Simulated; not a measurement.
A plane-wave DFT run (scalar-relativistic PAW potentials unless the input names others): input and command.

```yaml
crystal:
  lattice:
    - [4.0916065336, 0.0, 0.0]
    - [0.0, 4.0916065336, 0.0]
    - [0.0, 0.0, 9.7682753506]
  atoms:
    - { symbol: Yx, position: [0.5, 0.0, 0.2542519446] }
    - { symbol: "Y", position: [0.0, 0.5, 0.7457480554] }
    - { symbol: Si, position: [0.0, 0.0, 0.5] }
    - { symbol: Si, position: [0.5, 0.5, 0.5] }
    - { symbol: Si, position: [0.5, 0.0, 0.868651319] }
    - { symbol: Si, position: [0.0, 0.5, 0.131348681] }
    - { symbol: Ir, position: [0.0, 0.0, 0.0] }
    - { symbol: Ir, position: [0.5, 0.5, 0.0] }
    - { symbol: Ir, position: [0.5, 0.0, 0.6287598943] }
    - { symbol: Ir, position: [0.0, 0.5, 0.3712401057] }
basis:
  ecutwfc: 420
kpoints:
  mp_grid: { grid: [10, 10, 4] }
hamiltonian:
  xc: pbe
  dispersion: d3bj
scf:
  occupations: { method: gaussian, width: 0.1 }
  max_iter: 100
output:
  forces: true
  eigenvalues: true
  stress: true
```

```bash
dft run input.yaml --threads 2 --pin off --max-ram 5120MiB --backend cpu --events-out ev --progress --plain --runs-dir out
```

Will this input run?

The program refuses it, because of an unknown element (crystal.atoms[0].symbol: "Y" → "Yx"). With the sound run's settings it is accepted.

Abridged log:
```
Error: YAML parse error: error: line 7 column 17: `Yx` is not an element symbol (H … Og, case-exact)
 --> <input>:7:17
  |
5 |     - [0.0, 0.0, 9.7682753506]
6 |   atoms:
7 |     - { symbol: Yx, position: [0.5, 0.0, 0.2542519446] }
  |                 ^ `Yx` is not an element symbol (H … Og, case-exact)
8 |     - { symbol: "Y", position: [0.0, 0.5, 0.7457480554] }
9 |     - { symbol: Si, position: [0.0, 0.0, 0.5] }
  |
```